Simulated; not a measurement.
A 3-atom cell of SnSeS (P3m1) from a materials database, relaxed with r2SCAN+rVV10, was run under altered settings. All numbers are computed, without spin polarisation but where a row says otherwise.

```
Sn Se S
1.0
     3.74356    0.00000    0.00000
    -1.87178    3.24202    0.00000
     0.00000    0.00000    6.09684
Sn Se S
1 1 1
Direct
  0.33333 0.66667 0.00783
  0.00000 0.00000 0.74672
  0.66667 0.33333 0.24545
```

The base run's other keys:
```yaml
kpoints:
  mp_grid: { grid: [6, 6, 2] }
hamiltonian:
  xc: hse06
scf:
  occupations: { method: fixed }
  n_extra_bands: 4
```

It takes 19 iterations with 1449 plane waves at 420 eV and 14 k points, and leaves a mean stress of -0.03 GPa. The gap over this mesh is 1.717 eV. It ran on 4 threads of Arm Neoverse N1 (shared host).

Outcomes, with energy and stress as changes against the base:
```tsv
setting	outcome	ΔF (meV/atom)	Δ mean stress (GPa)	gap on the mesh (eV)	iterations	wall time
PBE hybrid, exx coeff 0.05, omega 0.2078 1/Å	converged	–	+2.4	1.149	12	24 s
PBE hybrid, exx coeff 0.75, omega 0.1 1/Å	converged	–	-6.0	4.383	27	39 s
PBE hybrid, exx coeff 0.3, omega 0.5 1/Å	converged	–	+0.6	1.396	19	32 s
scf.occupations: fermi_dirac 0.001	converged	0.0	0.0	1.717	18	31 s
```
A dash marks a value that wasn't obtained or can't be compared. Stress is positive in compression. The base took 31 s. The base's mesh is coarse for a hybrid, so its own values aren't converged.

- PBE hybrid, exx coeff 0.05, omega 0.2078 1/Å. That is 5 % exact exchange, screened with ω = 0.2078 1/Å, against HSE06's 25 % screened at 0.208 1/Å. The mean stress moves by +2.4 GPa and the gap on the mesh by -0.568 eV (to 1.149). Totals of different functionals aren't comparable.
- PBE hybrid, exx coeff 0.75, omega 0.1 1/Å. That is 75 % exact exchange, screened with ω = 0.1 1/Å, against HSE06's 25 % screened at 0.208 1/Å. The mean stress moves by -6.0 GPa and the gap on the mesh by +2.666 eV (to 4.383). Totals of different functionals aren't comparable. The program warns that on this mesh the truncation of the exchange isn't bounded, so part of the change can be an error of the mesh.
- PBE hybrid, exx coeff 0.3, omega 0.5 1/Å. That is 30 % exact exchange, screened with ω = 0.5 1/Å, against HSE06's 25 % screened at 0.208 1/Å. The mean stress moves by +0.6 GPa and the gap on the mesh by -0.321 eV (to 1.396). Totals of different functionals aren't comparable.

Within 1 meV an atom, 0.1 GPa and 0.005 eV of the base stay: scf.occupations: fermi_dirac 0.001.

No spin-orbit coupling is included; it can move band edges with weight on the heavy atoms by tenths of an eV.

The stress of a hybrid is loosely converged in these runs.

The meshes of the hybrids are coarse, so their gaps aren't converged to the digits shown.
